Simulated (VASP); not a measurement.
# FeS2 (Pa-3) in VASP: notebook, part 2 of 2

VASP 6.6.1. Earlier steps stand in the parts before.

### 3 Relaxation of cell and atoms, PBE

This run uses another cell than the first one, of 13.25 Å³/atom.

INCAR reads:

```
PREC     = Accurate       # precision mode
ENCUT    = 600            # plane-wave cutoff, eV
EDIFF    = 1E-6           # SCF threshold, eV
ISMEAR   = 0              # smearing method
SIGMA    = 0.02           # smearing width, eV
LREAL    = F              # projectors in reciprocal space
LASPH    = T              # aspherical terms in the spheres
NELM     = 100            # most SCF steps
ALGO     = Normal         # electronic algorithm
ISIF     = 3              # what is computed and relaxed
LWAVE    = F              # write WAVECAR
LCHARG   = F              # write CHGCAR
GGA      = PE             # functional
IBRION   = 2              # ionic algorithm
NSW      = 80             # ionic steps
EDIFFG   = -0.005         # ionic threshold
```

KPOINTS reads:

```
regular mesh
0
Gamma
  6 6 6
```

POSCAR reads:

```
FeS2
1.0
    5.4178000000      0.0000000000      0.0000000000
    0.0000000000      5.4178000000      0.0000000000
    0.0000000000      0.0000000000      5.4178000000
Fe S
4 8
Direct
    0.0000000000      0.0000000000      0.0000000000
    0.5000000000      0.0000000000      0.5000000000
    0.5000000000      0.5000000000      0.0000000000
    0.0000000000      0.5000000000      0.5000000000
    0.3848200000      0.3848200000      0.3848200000
    0.1151800000      0.6151800000      0.8848200000
    0.8848200000      0.1151800000      0.6151800000
    0.6151800000      0.8848200000      0.1151800000
    0.6151800000      0.6151800000      0.6151800000
    0.8848200000      0.3848200000      0.1151800000
    0.1151800000      0.8848200000      0.3848200000
    0.3848200000      0.1151800000      0.8848200000
```

Potentials or basis: VASP PAW PBE potentials, release 64 (Fe, S).

Started as:

```sh
$ cat potpaw_PBE.64/Fe/POTCAR potpaw_PBE.64/S/POTCAR > POTCAR
$ mpirun -np 1 vasp_std > vasp.out
```

OUTCAR:

```text
PREC = Accurate
   ENCUT = 600
   EDIFF = 1E-6
   ISMEAR = 0
   LREAL = F
   LASPH = T
   NELM = 100
   ISIF = 3
   GGA = PE
   IBRION = 2
   NSW = 80
   EDIFFG = -0.005

 ion  position               nearest neighbor table
   1  0.000  0.000  0.000-   6 2.26   7 2.26   8 2.26  10 2.26  11 2.26  12 2.26
   2  0.500  0.000  0.500-   5 2.26   7 2.26   8 2.26   9 2.26  11 2.26  12 2.26
   3  0.500  0.500  0.000-   5 2.26   6 2.26   8 2.26   9 2.26  10 2.26  12 2.26
   4  0.000  0.500  0.500-   5 2.26   6 2.26   7 2.26   9 2.26  10 2.26  11 2.26
   5  0.385  0.385  0.385-   9 2.16   3 2.26   4 2.26   2 2.26
   6  0.115  0.615  0.885-  10 2.16   3 2.26   4 2.26   1 2.26
   7  0.885  0.115  0.615-  11 2.16   2 2.26   4 2.26   1 2.26
   8  0.615  0.885  0.115-  12 2.16   2 2.26   3 2.26   1 2.26
   9  0.615  0.615  0.615-   5 2.16   3 2.26   4 2.26   2 2.26
  10  0.885  0.385  0.115-   6 2.16   3 2.26   4 2.26   1 2.26
  11  0.115  0.885  0.385-   7 2.16   2 2.26   4 2.26   1 2.26
  12  0.385  0.115  0.885-   8 2.16   2 2.26   3 2.26   1 2.26

  LATTYP: Found a simple cubic cell.
 ALAT       =     5.4178000000

  Lattice vectors:

 A1 = (   5.4178000000,   0.0000000000,   0.0000000000)
 A2 = (   0.0000000000,   5.4178000000,   0.0000000000)
 A3 = (   0.0000000000,   0.0000000000,   5.4178000000)

Analysis of symmetry for initial positions (statically):
=====================================================================
 Subroutine PRICEL returns:
 Original cell was already a primitive cell.

 Routine SETGRP: Setting up the symmetry group for a
 simple cubic supercell.

 Subroutine GETGRP returns: Found 24 space group operations
 (whereof  6 operations were pure point group operations)
 out of a pool of 48 trial point group operations.

The static configuration has the point symmetry S_6 .
 The point group associated with its full space group is T_h .

Analysis of symmetry for dynamics (positions and initial velocities):
=====================================================================
 Subroutine PRICEL returns:
 Original cell was already a primitive cell.

 Routine SETGRP: Setting up the symmetry group for a
 simple cubic supercell.
[... 137 lines left out ...]
   NUPDOWN=      -1.0000    fix difference up-down
   EMIN   =  10.00;   EMAX   =-10.00  energy-range for DOS
   EFERMI =   0.00;   METHOD = LEGACY
   ISMEAR =     0;   SIGMA  =   0.02  broadening in eV -4-tet -1-fermi 0-gaus
   EFERMI_NEDOS =   21; number of points for ismear=-14 and -15
   IALGO  =     38    algorithm
   IMIX   =      4    mixing-type and parameters
     AMIX     =   0.40;   BMIX     =  1.00
     AMIX_MAG =   1.60;   BMIX_MAG =  1.00
  volume/ion in A,a.u.               =      13.25        89.43
  Fermi-wavevector in a.u.,A,eV,Ry     =   1.302013  2.460447 23.065097  1.695237
  Thomas-Fermi vector in A             =   2.433109
   LORBIT       =      0    0 simple, 1 ext, 2 COOP (PROOUT), +10 PAW based schemes
   GGA     = PE    functional components
   LHFCALC =     F    Hartree Fock is set to
   AEXX    =    0.0000 exact exchange contribution
   IVDW    =     0    specifies the selected vdW correction
   LEPSILON=     F    determine dielectric tensor
   LRPA    =     F    only Hartree local field effects (RPA)
 conjugate gradient relaxation of ions
 non-spin polarized calculation
 Gauss-broadening in eV      SIGMA  =   0.02
  energy-cutoff  :      600.00
  volume of cell :      159.03
 maximum number of plane-waves:      5400
 NGX is ok and might be reduce to    48
   NGX = 21   NGY = 21   NGZ = 21

--------------------------------------- Ionic step        1  -------------------------------------------

 number of electron      79.9999984 magnetization

 Free energy of the ion-electron system (eV)
  ---------------------------------------------------
  ext. energy  EPLUGINS =         0.00000000
  ---------------------------------------------------
  free energy    TOTEN  =       -72.10385725 eV

  energy without entropy =      -72.10385725  energy(sigma->0) =      -72.10385725

------------------------ aborting loop because EDIFF is reached ----------------------------------------

  FORCE on cell =-STRESS in cart. coord.  units (eV):
  Direction    XX          YY          ZZ          XY          YZ          ZX
  --------------------------------------------------------------------------------------
  -------------------------------------------------------------------------------------
  Total       -0.8370977     -0.8370977     -0.8370977      0.0000000      0.0000000      0.0000000
  in kB       -8.4336937     -8.4336937     -8.4336937      0.0000000      0.0000000      0.0000000
  external PRESSURE =      -8.4336937 kB  Pullay stress =       0.0000000 kB
[... 171 lines left out ...]
--------------------------------------- Ionic step        5  -------------------------------------------

 number of electron      79.9999998 magnetization

 Free energy of the ion-electron system (eV)
  ---------------------------------------------------
  ext. energy  EPLUGINS =         0.00000000
  ---------------------------------------------------
  free energy    TOTEN  =       -72.12058963 eV

  energy without entropy =      -72.12058963  energy(sigma->0) =      -72.12058963

 E-fermi :   8.0393     XC(G=0): -11.9259

 val. band max:        7.8908442413   @ k =   0.1667   0.1667   0.1667
 cond. band min:       8.3636070622   @ k =   0.0000   0.0000   0.0000
 fundamental gap:      0.4727628208
 Fermi energy:         8.0393188413

 k-point     1 :       0.0000    0.0000    0.0000
  band No.  band energies     occupation
      1      -8.9041      2.00000
      2      -6.7000      2.00000
      3      -6.7000      2.00000
      4      -6.7000      2.00000
      5      -4.4491      2.00000
      6      -4.4491      2.00000
[... 1252 lines left out ...]
  FREE ENERGIE OF THE ION-ELECTRON SYSTEM (eV)
  ---------------------------------------------------
  free  energy   TOTEN  =       -72.1205896320 eV

  energy  without entropy=      -72.1205896320  energy(sigma->0) =      -72.12058963

 reached required accuracy - stopping structural energy minimisation
```

CONTCAR:

```text
FeS2
   1.00000000000000
     5.4055736313135476    0.0000000000000000   -0.0000000000000000
     0.0000000000000000    5.4055736313135476   -0.0000000000000000
    -0.0000000000000000    0.0000000000000000    5.4055736313135476
  Fe              S
     4     8
Direct
     0.0000000000000000    0.0000000000000000    0.0000000000000000
     0.5000000000000000    0.0000000000000000    0.5000000000000000
     0.5000000000000000    0.5000000000000000    0.0000000000000000
     0.0000000000000000    0.5000000000000000    0.5000000000000000
     0.3832464606079193    0.3832464606079193    0.3832464606079193
     0.1167535393920808    0.6167535393920808    0.8832464606079192
     0.8832464606079192    0.1167535393920808    0.6167535393920808
     0.6167535393920808    0.8832464606079192    0.1167535393920808
     0.6167535393920808    0.6167535393920808    0.6167535393920808
     0.8832464606079192    0.3832464606079193    0.1167535393920808
     0.1167535393920808    0.8832464606079192    0.3832464606079193
     0.3832464606079193    0.1167535393920808    0.8832464606079192

  0.00000000E+00  0.00000000E+00  0.00000000E+00
  0.00000000E+00  0.00000000E+00  0.00000000E+00
  0.00000000E+00  0.00000000E+00  0.00000000E+00
  0.00000000E+00  0.00000000E+00  0.00000000E+00
  0.00000000E+00  0.00000000E+00  0.00000000E+00
  0.00000000E+00  0.00000000E+00  0.00000000E+00
  0.00000000E+00  0.00000000E+00  0.00000000E+00
  0.00000000E+00  0.00000000E+00  0.00000000E+00
  0.00000000E+00  0.00000000E+00  0.00000000E+00
  0.00000000E+00  0.00000000E+00  0.00000000E+00
  0.00000000E+00  0.00000000E+00  0.00000000E+00
  0.00000000E+00  0.00000000E+00  0.00000000E+00
```

It took 27 min on 1 thread of Intel Xeon 8259CL, shared host; peak memory 0.44 GiB.

What came out:

```
Free energy                           : -72.1206 eV
Relaxed volume                        : 13.16 Å³/atom
Relaxed cell                          : a = 5.406 Å, b = 5.406 Å, c = 5.406 Å, α = 90.00°, β = 90.00°, γ = 90.00°
Space group after relaxing (to 0.1 Å) : Pa-3 (No. 205)
Energy gained by relaxing             : 1.4 meV/atom
Ionic steps                           : 5
Pressure after relaxing               : 0.0 GPa
Band gap on the k mesh                : 0.47 eV (least direct gap 0.52 eV)
```

Forces on the atoms (eV/Å):
```
Fe   0.000  0.000  0.000
Fe   0.000  0.000  0.000
Fe   0.000  0.000  0.000
Fe   0.000  0.000  0.000
S   -0.002 -0.002 -0.002
S    0.002  0.002 -0.002
S   -0.002  0.002  0.002
S    0.002 -0.002  0.002
S    0.002  0.002  0.002
S   -0.002 -0.002  0.002
S    0.002 -0.002 -0.002
S   -0.002  0.002 -0.002
```

The path:
```csv
step,energy change (eV),largest force (eV/Å),pressure (GPa),volume (Å³)
1,0.0000,0.2319,-0.84,159.03
2,-0.0149,0.0648,0.56,157.43
3,-0.0149,0.0633,0.55,157.41
4,-0.0164,0.0226,-0.21,158.18
5,-0.0167,0.0027,-0.04,157.95
```

Final structure:
```xyz
12
Lattice="5.4056 0.0000 0.0000 0.0000 5.4056 0.0000 0.0000 0.0000 5.4056" Properties=species:S:1:pos:R:3 pbc="T T T"
Fe    0.0000    0.0000    0.0000
Fe    2.7028    0.0000    2.7028
Fe    2.7028    2.7028    0.0000
Fe    0.0000    2.7028    2.7028
S     2.0717    2.0717    2.0717
S     0.6311    3.3339    4.7745
S     4.7745    0.6311    3.3339
S     3.3339    4.7745    0.6311
S     3.3339    3.3339    3.3339
S     4.7745    2.0717    0.6311
S     0.6311    4.7745    2.0717
S     2.0717    0.6311    4.7745
```

Levels at points of the mesh, in eV from the valence-band top:
```tsv
k point	band 37	band 38	band 39	band 40	band 41	band 42	band 43	band 44
(0.00, 0.00, 0.00)	-0.28	-0.28	-0.28	-0.04	0.47	1.53	1.53	1.53
(0.50, 0.00, 0.00)	-0.13	-0.13	0.00	0.00	1.57	1.57	1.68	1.68
(0.50, 0.50, 0.00)	-0.13	-0.13	-0.13	-0.13	1.84	1.84	1.84	1.84
(0.50, 0.50, 0.50)	-0.35	-0.35	-0.35	-0.35	1.46	1.46	1.46	1.46
```

Caveat: semilocal functionals underestimate gaps, and a narrow one can read as zero. A k mesh can miss the band edges.
